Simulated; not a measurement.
**Gradients around a point defect in AlN with Ge replacing N**

Defect: Ge replacing N, cell charge -1, 32 atoms; a supercell of AlN (wurtzite type, P6_3mc) built from an entry of the Crystallography Open Database (COD), with the ions relaxed around the defect (PBE).

```
Al Ge N
1.0
     6.22600    0.00000    0.00000
    -3.11300    5.39187    0.00000
     0.00000    0.00000    9.96200
Al Ge N
16 1 15
Direct
  0.16667 0.33333 0.95881
  0.16667 0.33333 0.48771
  0.17241 0.83621 0.00197
  0.16039 0.83019 0.50511
  0.66379 0.32759 0.00197
  0.66981 0.33961 0.50511
  0.66379 0.83621 0.00197
  0.66981 0.83019 0.50511
  0.34888 0.15112 0.26438
  0.33588 0.16412 0.74112
  0.34888 0.69775 0.26438
  0.33588 0.67176 0.74112
  0.80225 0.15112 0.26438
  0.82824 0.16412 0.74112
  0.83333 0.66667 0.24672
  0.83333 0.66667 0.75774
  0.16667 0.33333 0.17919
  0.16667 0.33333 0.68792
  0.17108 0.83554 0.19346
  0.15824 0.82912 0.69096
  0.66446 0.32892 0.19346
  0.67088 0.34176 0.69096
  0.66446 0.83554 0.19346
  0.67088 0.82912 0.69096
  0.33900 0.16100 0.45437
  0.33954 0.16046 0.92693
  0.33900 0.67801 0.45437
  0.33954 0.67908 0.92693
  0.82199 0.16100 0.45437
  0.82092 0.16046 0.92693
  0.83333 0.66667 0.43924
  0.83333 0.66667 0.94775
```

Atom numbers follow the list; atoms alike are taken as one site, whose name carries the number of the first.

The defect sits at fractional position (0.1667, 0.3333, 0.1792).

All values are calculated (DFT, PBE, plane waves and PAW, scalar-relativistic, 420 eV cutoff, Γ-centred 4×4×2 k-points, Fermi–Dirac smearing 0.01 eV, cell charge -1), not measured.

V_zz is the principal component of the electric field gradient with the largest magnitude, η = (V_xx − V_yy)/V_zz and C_Q = eQV_zz/h.

Moments used: Q(73Ge) = -196.0 mb; Q(27Al) = 146.6 mb; Q(14N) = 20.44 mb.

The last gradient column comes from a run on the pure host: its own cell of 4 atoms at the same lattice, PBE, 12×12×7 k-points, ions relaxed with PBE. Small differences can come from the two k-meshes. Its pressure is 4 GPa.

(1) List the sites by distance from the defect with their parameters.

## Answers

(1) The run is not spin-polarised.

| site | atoms alike | distance (Å) | V_zz (10²¹ V/m²) | η | C_Q (MHz) | V_zz (η) in the pure host |
| --- | --- | --- | --- | --- | --- | --- |
| Ge | 1 | 0.00 | 7.79 | 0.00 | -36.9 | N -0.017 (0.00) |
| Al9 | 3 | 2.14 | 1.58 | 0.97 | 5.61 | 0.48 (0.00) |
| Al1 | 1 | 2.20 | 0.62 | 0.00 | 2.18 | 0.48 (0.00) |
| Al2 | 1 | 3.07 | 2.44 | 0.00 | 8.64 | 0.48 (0.00) |
| N19 | 3 | 3.12 | -3.78 | 0.33 | -1.87 | -0.017 (0.00) |
| N26 | 3 | 3.13 | -2.16 | 0.51 | -1.07 | -0.017 (0.00) |
| N25 | 3 | 3.31 | -1.31 | 0.27 | -0.647 | -0.017 (0.00) |
| Al3 | 3 | 3.58 | -0.63 | 0.33 | -2.24 | 0.48 (0.00) |
| Al15 | 1 | 3.66 | 1.26 | 0.00 | 4.45 | 0.48 (0.00) |
| Al16 | 1 | 5.53 | -0.080 | 0.00 | -0.283 | 0.48 (0.00) |
| N20 | 3 | 5.77 | -0.91 | 0.59 | -0.448 | -0.017 (0.00) |

The nearest sites are listed, then the nearest (where missing) and the farthest of each element: 11 of 16 sites, with |V_zz| up to 0.67 on the others.

Against the pure host, among the host's own atoms, the gradient tensor moves most on N19 at 3.12 Å, by 3.79 along its most changed direction (V_zz from -0.017 to -3.78); on N20, the farthest listed (5.77 Å), it moves by 0.89. On Al3 the largest value lies along another axis than in the host, so the two V_zz can't be compared directly. On Al16 the defect's part outweighs the host's, and V_zz turns sign along the same axis.

The impurity has 4 Al at 2.14–2.20 Å; also 12 N at 3.12–3.31 Å.

The defect repeats with the cell of 32 atoms, so it feels its images. N19, Al3, Al15, Al16 and N20 lie about as near to a second image as to the first, so V_zz and η there (zeros too) aren't those beside a lone defect. The relaxation keeps the site symmetry 3m of the start, so the impurity can move only along its axis; a start off the site could end lower. A uniform background compensates the cell's charge. With a gap of 0.7 eV on this mesh, small gradients can still move by 0.1 × 10²¹ V/m² or more as the k-mesh gets denser. The cell keeps the host's lattice, and with the defect in it the PBE pressure is 13 GPa (in a charged cell this depends on the convention for the mean potential). Where η is near 1 the sign of V_zz means little.

The relaxation (7 steps) took 2.2 min of wall time (2.2 min of CPU time) and 0.73 GiB at its peak, on 1 thread of Arm Neoverse V1 (aarch64; 8 cores open to the job, memory cap 3.0 GiB, no GPU), a shared host with a load of 0.7 a core.
